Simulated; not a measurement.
# SrAlGeH: what symmetry allows forces and stress to be

```xyz
4
Lattice="4.3868 -0.0853 0.0592 -2.2673 3.7564 -0.0592 0.0689 -0.0398 5.1197" Properties=species:S:1:pos:R:3 pbc="T T T"
Sr   -0.0588    2.4813   -0.0030
Al    0.0701   -0.0405    2.3403
Ge    2.2090    1.1720    2.9136
H    -0.0231    0.0133    0.5303
```

All numbers below come from an electronic-structure code, DFT PBEsol, scalar-relativistic, plane waves, PAW.

Settings: cutoff 420 eV, Γ-centred mesh 9×9×8 on the computed 4-atom cell, Gaussian smearing of 0.05 eV; no spin polarisation.

This distorted cell has space group Cm, with 2 operations.

Without a calculation: in which directions can each atom feel a force?

A force must be left unchanged by every operation that keeps its atom in place, so it lies in the space that those operations leave fixed. Atoms that the group maps onto each other feel forces of one size.
```
atom site symmetry operations at the site equivalent to atom allowed force (Cartesian)
 Sr1              m                       2                   1  in the plane normal to (0.50, 0.87, 0.00)
 Al2              m                       2                   2  in the plane normal to (0.50, 0.87, 0.00)
 Ge3              m                       2                   3  in the plane normal to (0.50, 0.87, 0.00)
  H4              m                       2                   4  in the plane normal to (0.50, 0.87, 0.00)
```

That leaves 8 independent force components of 12, tied by 2 conditions that the forces sum to zero, so 6 remain. A relaxation in this cell that keeps the symmetry moves the atoms in these directions alone.

And the stress tensor?

It must be invariant under the point group, which leaves 4 independent components. Linear relations between components hold in this frame.

Do the computed values obey this?

Yes. Forces (eV/Å):
```
Sr1 -0.034  0.020 -0.058
Al2 -0.294  0.169 -0.110
Ge3  0.236 -0.136 -0.059
H4   0.092 -0.053  0.227
```

Stress (GPa, compression positive, xx yy zz yz xz xy): -5.34 -3.59 -4.40 0.26 -0.46 1.52. The program imposes the same operations on density, forces and stress, so this confirms the analysis and is no independent test of the calculation.

Time and hardware: the PBEsol single point behind this (4 atoms in its input) took 26 s (wall time) on one thread (processor not recorded). The program was a development build.
